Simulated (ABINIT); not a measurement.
# Ge (Fd-3m) in ABINIT: a series of runs, part 2 of 2

ABINIT 10.8.3 (patched build). Earlier steps stand in the parts before.

### Step 4. Equation of state, BLYP

Contents of run.abi:

```
# Datasets: one volume each
ndtset 7
getwfk -1
scalecart1 3*0.9795861087
scalecart2 3*0.9864848297
scalecart3 3*0.9932883884
scalecart4 3*1.0000000000
scalecart5 3*1.0066227096
scalecart6 3*1.0131594038
scalecart7 3*1.0196128224

# Pseudopotentials
pp_dirpath "./"
pseudos "Ge.GGA_PBE-JTH.xml"

# Structure
acell 3*1.0
rprim
     0.0000000000     5.3458651312     5.3458651312
     5.3458651312     0.0000000000     5.3458651312
     5.3458651312     5.3458651312     0.0000000000
ntypat 1
znucl 32
natom 2
typat 1 1
xred
     0.7500000000     0.7500000000     0.7500000000
     0.5000000000     0.5000000000     0.5000000000

# Plane-wave basis
ecut 22.0
pawecutdg 44.0
pawxcdev 0

# k points
kptopt 1
ngkpt 8 8 8
nshiftk 1
shiftk 0.0 0.0 0.0

# Exchange and correlation
ixc -106131

# Bands and occupations
nband 18
occopt 3
tsmear 0.05 eV

# SCF cycle
nstep 100
tolvrs 1.0e-9

# Output
iomode 3
prtwf 1
prtden 0
prteig 0
prtebands 0
enunit 2
```

Potentials or basis: JTH PAW PBE v2.0.

Launch:

```sh
$ abinit run.abi > log 2>&1
```

run.abo:

```text
.Version 10.8.3 of ABINIT
 DATASET    1 : space group Fd -3 m (#227); Bravais cF (face-center cubic)
================================================================================
 Values of the parameters that define the memory need for DATASET  1.
     intxc =       0    ionmov =       0      iscf =      17    lmnmax =      18
     lnmax =       6     mgfft =      32  mpssoang =       3    mqgrid =    3001
     natom =       2  nloc_mem =       2    nspden =       1   nspinor =       1
    nsppol =       1      nsym =      48    n1xccc =       1    ntypat =       1
    occopt =       3   xclevel =       2
       mpw =        1427          nfft =       32768          nkpt =          29
 PAW method is used; the additional fine FFT grid is defined by:
   mgfftf=        48    nfftf =    110592
================================================================================
================================================================================
[... 71 lines left out ...]
 DATASET    7 : space group Fd -3 m (#227); Bravais cF (face-center cubic)
================================================================================
 Values of the parameters that define the memory need for DATASET  7.
     intxc =       0    ionmov =       0      iscf =      17    lmnmax =      18
     lnmax =       6     mgfft =      36  mpssoang =       3    mqgrid =    3001
     natom =       2  nloc_mem =       2    nspden =       1   nspinor =       1
    nsppol =       1      nsym =      48    n1xccc =       1    ntypat =       1
    occopt =       3   xclevel =       2
       mpw =        1612          nfft =       46656          nkpt =          29
 PAW method is used; the additional fine FFT grid is defined by:
   mgfftf=        48    nfftf =    110592
================================================================================
================================================================================

--------------------------------------------------------------------------------
------------- Echo of variables that govern the present computation ------------
--------------------------------------------------------------------------------
 -outvars: echo values of preprocessed input variables --------
            acell      1.0000000000E+00  1.0000000000E+00  1.0000000000E+00 Bohr
              amu      7.26100000E+01
             ecut      2.20000000E+01 Hartree
           enunit           2
           getwfk          -1
              ixc     -106131
[... 135 lines left out ...]
 basis_size (lnmax)=  6 (lmn_size= 18), orbitals=   0   0   1   1   2   2
 Spheres core radius: rc_sph= 2.30476891
 Shapefunction is SIN type: shapef(r)=[sin(pi*r/rshp)/(pi*r/rshp)]**2
 Radius for shape functions =  1.99988291
 Compensation charge density is not taken into account in XC energy/potential

   1.13473484E+03                                ecore*ucvol(ha*bohr**3)
--------------------------------------------------------------------------------

[... 1323 lines left out ...]
-Cartesian components of stress tensor (GPa)         [Pressure=  2.6324E+00 GPa]
- sigma(1 1)= -2.63235072E+00  sigma(3 2)=  0.00000000E+00
- sigma(2 2)= -2.63235072E+00  sigma(3 1)=  0.00000000E+00
- sigma(3 3)= -2.63235072E+00  sigma(2 1)=  0.00000000E+00

== END DATASET(S) ==============================================================
================================================================================

 -outvars: echo values of variables after computation  --------
            acell      1.0000000000E+00  1.0000000000E+00  1.0000000000E+00 Bohr
           etotal1    -1.9106851383E+02
           etotal2    -1.9107102673E+02
           etotal3    -1.9107315086E+02
           etotal4    -1.9107489508E+02
           etotal5    -1.9107630098E+02
           etotal6    -1.9107740871E+02
           etotal7    -1.9107824316E+02
            fcart1     3.0127966065E-31  5.0213276775E-31 -1.5063983032E-30
                      -3.0127966065E-31 -5.0213276775E-31  1.5063983032E-30
            fcart2    -0.0000000000E+00 -0.0000000000E+00 -0.0000000000E+00
                      -0.0000000000E+00 -0.0000000000E+00 -0.0000000000E+00
            fcart3    -1.4856177413E-31 -3.4664413963E-31  4.4568532239E-31
                       1.4856177413E-31  3.4664413963E-31 -4.4568532239E-31
            fcart4    -3.4431759881E-31  1.4756468520E-31  1.1313292532E-30
                       3.4431759881E-31 -1.4756468520E-31 -1.1313292532E-30
            fcart5    -1.9545844906E-31  1.9545844906E-31 -1.9545844906E-31
                       1.9545844906E-31 -1.9545844906E-31  1.9545844906E-31
[... 38 lines left out ...]
                       0.0000000000E+00  0.0000000000E+00  0.0000000000E+00
           xangst1     4.1567414053E+00  4.1567414053E+00  4.1567414053E+00
                       2.7711609369E+00  2.7711609369E+00  2.7711609369E+00
           xangst2     4.1860151965E+00  4.1860151965E+00  4.1860151965E+00
                       2.7906767977E+00  2.7906767977E+00  2.7906767977E+00
           xangst3     4.2148851794E+00  4.2148851794E+00  4.2148851794E+00
                       2.8099234529E+00  2.8099234529E+00  2.8099234529E+00
           xangst4     4.2433649971E+00  4.2433649971E+00  4.2433649971E+00
                       2.8289099981E+00  2.8289099981E+00  2.8289099981E+00
           xangst5     4.2714675712E+00  4.2714675712E+00  4.2714675712E+00
                       2.8476450475E+00  2.8476450475E+00  2.8476450475E+00
           xangst6     4.2992051506E+00  4.2992051506E+00  4.2992051506E+00
                       2.8661367671E+00  2.8661367671E+00  2.8661367671E+00
           xangst7     4.3265893612E+00  4.3265893612E+00  4.3265893612E+00
                       2.8843929075E+00  2.8843929075E+00  2.8843929075E+00
             xred      7.5000000000E-01  7.5000000000E-01  7.5000000000E-01
                       5.0000000000E-01  5.0000000000E-01  5.0000000000E-01
 Calculation completed.
```

Results:

```
Equilibrium volume : 25.47 Å³/atom (rough: see the caveat)
Bulk modulus       : 50 GPa (rough)
```

Energy against volume, from the lowest point:
```tsv
volume (Å³/atom)	energy (meV/atom)
21.281	132.37
21.733	98.18
22.186	69.28
22.639	45.55
23.092	26.42
23.545	11.35
23.997	0.00
```

Caveat: pressures at fixed basis lie under the slope of the energies; the minimum lies near or beyond the end of the volumes run; the PAW data sets were made with another functional, which shifts forces and pressure a little; the atomic spheres overlap.

### Step 5. Equation of state, LDA-Teter

run.abi: that of step 4 with these lines changed.

```diff
@@ -13,10 +13,10 @@
 pp_dirpath "./"
-pseudos "Ge.GGA_PBE-JTH.xml"
+pseudos "Ge.LDA_PW-JTH.xml"
 
 # Structure
-acell 3*1.0
+acell 3*1.0 Angstrom
 rprim
-     0.0000000000     5.3458651312     5.3458651312
-     5.3458651312     0.0000000000     5.3458651312
-     5.3458651312     5.3458651312     0.0000000000
+     0.0000000000     2.8289100000     2.8289100000
+     2.8289100000     0.0000000000     2.8289100000
+     2.8289100000     2.8289100000     0.0000000000
 ntypat 1
@@ -32,3 +32,2 @@
 pawecutdg 44.0
-pawxcdev 0
 
@@ -41,3 +40,3 @@
 # Exchange and correlation
-ixc -106131
+ixc 1
 
@@ -58,2 +57,2 @@
 prtebands 0
-enunit 2
+enunit 1
```

Potentials or basis: JTH PAW LDA v2.0.

Launch:

```sh
$ abinit run.abi > log 2>&1
```

run.abo:

```text
.Version 10.8.3 of ABINIT
 DATASET    1 : space group Fd -3 m (#227); Bravais cF (face-center cubic)
================================================================================
 Values of the parameters that define the memory need for DATASET  1.
     intxc =       0    ionmov =       0      iscf =      17    lmnmax =      18
     lnmax =       6     mgfft =      32  mpssoang =       3    mqgrid =    3001
     natom =       2  nloc_mem =       2    nspden =       1   nspinor =       1
    nsppol =       1      nsym =      48    n1xccc =       1    ntypat =       1
    occopt =       3   xclevel =       1
       mpw =        1427          nfft =       32768          nkpt =          29
 PAW method is used; the additional fine FFT grid is defined by:
   mgfftf=        48    nfftf =    110592
================================================================================
================================================================================
[... 71 lines left out ...]
 DATASET    7 : space group Fd -3 m (#227); Bravais cF (face-center cubic)
================================================================================
 Values of the parameters that define the memory need for DATASET  7.
     intxc =       0    ionmov =       0      iscf =      17    lmnmax =      18
     lnmax =       6     mgfft =      36  mpssoang =       3    mqgrid =    3001
     natom =       2  nloc_mem =       2    nspden =       1   nspinor =       1
    nsppol =       1      nsym =      48    n1xccc =       1    ntypat =       1
    occopt =       3   xclevel =       1
       mpw =        1612          nfft =       46656          nkpt =          29
 PAW method is used; the additional fine FFT grid is defined by:
[... 1436 lines left out ...]
            acell      1.8897261259E+00  1.8897261259E+00  1.8897261259E+00 Bohr
           etotal1    -1.9166015331E+02
           etotal2    -1.9166071349E+02
           etotal3    -1.9166094878E+02
           etotal4    -1.9166087610E+02
           etotal5    -1.9166053028E+02
           etotal6    -1.9165994380E+02
           etotal7    -1.9165913951E+02
            fcart1    -5.0213276741E-32 -5.0213276741E-32 -5.0213276741E-32
                       5.0213276741E-32  5.0213276741E-32  5.0213276741E-32
            fcart2     4.9862123457E-32  9.9724246915E-32 -4.4875911112E-31
                      -4.9862123457E-32 -9.9724246915E-32  4.4875911112E-31
            fcart3    -0.0000000000E+00 -0.0000000000E+00 -0.0000000000E+00
                      -0.0000000000E+00 -0.0000000000E+00 -0.0000000000E+00
            fcart4     1.8117756165E-48 -1.9675291347E-31 -1.8117756165E-48
                      -1.8117756165E-48  1.9675291347E-31  1.8117756165E-48
            fcart5     9.7729224462E-32 -2.7125308794E-48  9.7729224462E-32
                      -9.7729224462E-32  2.7125308794E-48 -9.7729224462E-32
[... 38 lines left out ...]
                       0.0000000000E+00  0.0000000000E+00  0.0000000000E+00
           xangst1     4.1567414081E+00  4.1567414081E+00  4.1567414081E+00
                       2.7711609388E+00  2.7711609388E+00  2.7711609388E+00
           xangst2     4.1860151994E+00  4.1860151994E+00  4.1860151994E+00
                       2.7906767996E+00  2.7906767996E+00  2.7906767996E+00
           xangst3     4.2148851822E+00  4.2148851822E+00  4.2148851822E+00
                       2.8099234548E+00  2.8099234548E+00  2.8099234548E+00
           xangst4     4.2433650000E+00  4.2433650000E+00  4.2433650000E+00
                       2.8289100000E+00  2.8289100000E+00  2.8289100000E+00
           xangst5     4.2714675741E+00  4.2714675741E+00  4.2714675741E+00
                       2.8476450494E+00  2.8476450494E+00  2.8476450494E+00
           xangst6     4.2992051535E+00  4.2992051535E+00  4.2992051535E+00
                       2.8661367690E+00  2.8661367690E+00  2.8661367690E+00
           xangst7     4.3265893641E+00  4.3265893641E+00  4.3265893641E+00
                       2.8843929094E+00  2.8843929094E+00  2.8843929094E+00
             xred      7.5000000000E-01  7.5000000000E-01  7.5000000000E-01
                       5.0000000000E-01  5.0000000000E-01  5.0000000000E-01
 Calculation completed.
```

What came out:

* Equilibrium volume: 22.30 Å³/atom
* Bulk modulus: 70 GPa
* Pressure derivative of the bulk modulus: 4.2 (rough: it moves with the points fitted)

Energy against volume, from the lowest point:
```
volume (Å³/atom)  energy (meV/atom)
          21.281              10.82
          21.733               3.20
          22.186               0.00
          22.639               0.99
          23.092               5.69
          23.545              13.67
          23.997              24.62
```

Caveat: pressures at fixed basis lie under the slope of the energies; the atomic spheres overlap.

### Step 6. Equation of state, PBEsol+D3

Contents of run.py:

```python
import json, os
import numpy as np
from ase.eos import EquationOfState
from ase.units import GPa
from ase.calculators.mixing import SumCalculator
from dftd3.ase import DFTD3
from ase.calculators.abinit import Abinit, AbinitProfile
from ase import Atoms

atoms = Atoms(['Ge', 'Ge'],
              cell=[[0.0, 2.82891, 2.82891], [2.82891, 0.0, 2.82891], [2.82891, 2.82891, 0.0]],
              scaled_positions=[[0.75, 0.75, 0.75], [0.5, 0.5, 0.5]],
              pbc=True)

profile = AbinitProfile(command='abinit', pp_paths=[os.path.abspath('pseudos')])
params = dict(
    pps='pawxml', xc='PBE',
    ecut=598.6505,
    pawecutdg=1197.301,
    pawxcdev=0,
    kptopt=1,
    ngkpt=[8, 8, 8],
    nshiftk=1,
    shiftk=[0.0, 0.0, 0.0],
    ixc=-116133,
    nband=18,
    occopt=3,
    tsmear=0.05,
    nstep=100,
    tolvrs=1e-09,
    prtwf=0,
    prtden=0,
)

cell0 = atoms.cell.copy()
volumes, energies = [], []
for i, x in enumerate([0.94, 0.96, 0.98, 1.0, 1.02, 1.04, 1.06]):
    atoms.set_cell(cell0 * x ** (1 / 3), scale_atoms=True)
    atoms.calc = SumCalculator([Abinit(profile=profile, directory=f'v{i}', **params), DFTD3(method='pbesol', damping='d3zero')])
    volumes.append(atoms.get_volume() / len(atoms))
    dft, disp = atoms.calc.mixer.calcs
    energies.append((dft.get_property('free_energy', atoms) + disp.get_property('energy', atoms)) / len(atoms))
    print(f'{x:5.2f} {volumes[-1]:10.5f} A^3/atom {energies[-1]:14.6f} eV/atom', flush=True)
    json.dump(dict(volumes=volumes, energies=energies), open('results.json', 'w'))
v0, e0, b0 = EquationOfState(volumes, energies, eos='birchmurnaghan').fit()
print(f'V0 {v0:.4f} A^3/atom  E0 {e0:.6f} eV/atom  B0 {b0 / GPa:.2f} GPa')
```

Potentials or basis: JTH PAW PBE v2.0.

Launch:

```sh
$ python run.py
```

The run converged. Its results:

- Equilibrium volume: 22.65 Å³/atom
- Bulk modulus: 68 GPa
- Pressure derivative of the bulk modulus: 4.8 (rough: it moves with the points fitted)

Energy against volume, from the lowest point:
| volume (Å³/atom) | energy (meV/atom) |
| --- | --- |
| 21.281 | 19.86 |
| 21.733 | 8.67 |
| 22.186 | 2.03 |
| 22.639 | 0.00 |
| 23.092 | 1.83 |
| 23.545 | 6.96 |
| 23.997 | 15.23 |

Caveat: pressures at fixed basis lie under the slope of the energies; the log and the count of SCF iterations are those of the last ABINIT call alone; the PAW data sets were made with another functional, which shifts forces and pressure a little.

### Step 7. Summary

```csv
level,potentials or basis,cutoff (eV),fine-grid cutoff,dispersion computed by,V0 of scaled cells (Å³/atom),B0 (GPa)
RPBE,PseudoDojo NC SR PBE v0.4.1 standard,1088,-,-,-,-
AM05,JTH PAW PBE v2.0,599,1197.3 eV,-,22.95,65
BLYP,JTH PAW PBE v2.0,599,1197.3 eV,-,-,-
LDA-Teter,JTH PAW LDA v2.0,599,1197.3 eV,-,22.30,70
PBEsol+D3,JTH PAW PBE v2.0,599,1197.3 eV,simple-dftd3 1.7.0,22.65,68
```

Alike in all rows: task equation of state; no spin polarisation; cell as given; k mesh 8 × 8 × 8; smearing fermi-dirac 0.05 eV.

Caveats: pressures at fixed basis lie under the slope of the energies; the PAW data sets were made with another functional, which shifts forces and pressure a little (some runs); the atomic spheres overlap (some runs); the minimum lies near or beyond the end of the volumes run (some runs); the potentials were made for another functional, which shifts forces and pressure (some runs).

Total energies depend on the potentials used, so only differences within one code and one set of settings carry meaning.

### Step 8. Against experiment

Step 3. Measured bulk modulus of Ge: 75.8 GPa (quoted in “Sub-monolayer structures of Ag overlayers on Ge(111): experimental observations and first-principles study”, 2019, arxiv:1908.00180). This calculation gives 65 GPa (-14.8 %). The fit is for a static lattice scaled at fixed shape and fixed fractional positions. The cell as given is a measured one (22.64 Å³/atom); AM05 puts the equilibrium volume +1.4 % from it, thermal expansion not counted.

Step 5. A measured bulk modulus of Ge is 75.8 GPa (quoted in “Sub-monolayer structures of Ag overlayers on Ge(111): experimental observations and first-principles study”, 2019, arxiv:1908.00180); the calculated 70 GPa misses it by -8.3 %. The fit is for a static lattice scaled at fixed shape and fixed fractional positions. The cell as given is a measured one (22.64 Å³/atom); LDA-Teter puts the equilibrium volume -1.5 % from it, thermal expansion not counted.

Step 6. A measured bulk modulus of Ge is 75.8 GPa (quoted in “Sub-monolayer structures of Ag overlayers on Ge(111): experimental observations and first-principles study”, 2019, arxiv:1908.00180); the calculated 68 GPa misses it by -10.1 %. The fit is for a static lattice scaled at fixed shape and fixed fractional positions. The cell as given is a measured one (22.64 Å³/atom); PBEsol+D3 puts the equilibrium volume +0.1 % from it, thermal expansion not counted.
